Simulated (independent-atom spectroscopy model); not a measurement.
## Bi₂Ir: ion backscattering

Material: Bi₂Ir, density 13.482 g/cm³ (from a DFT-relaxed cell). Calculated for a thin film: kinematic factor at the mean atomic weight, Rutherford cross section in the laboratory frame with L'Ecuyer screening, area = atoms × cross section. Energy loss, isotope splitting and nuclear resonances are left out, resolution is ideal, and atoms about as light as the ion give no peak.

Conditions: 0.1 MeV ¹H ions, scattering angle 170°.

| energy (keV) | assignment | relative intensity | kinematic factor | cross section (b/sr) |
| --- | --- | --- | --- | --- |
| 97.9 | Ir | 43.9 | 0.9794 | 654 |
| 98.1 | Bi | 100.0 | 0.9810 | 745 |

Q: How do the shares of the listed intensity compare with the atomic fractions?

A: Bi: 69.5 % of the intensity, 66.7 % of the atoms; Ir: 30.5 % of the intensity, 33.3 % of the atoms. The Rutherford cross section grows roughly as Z².
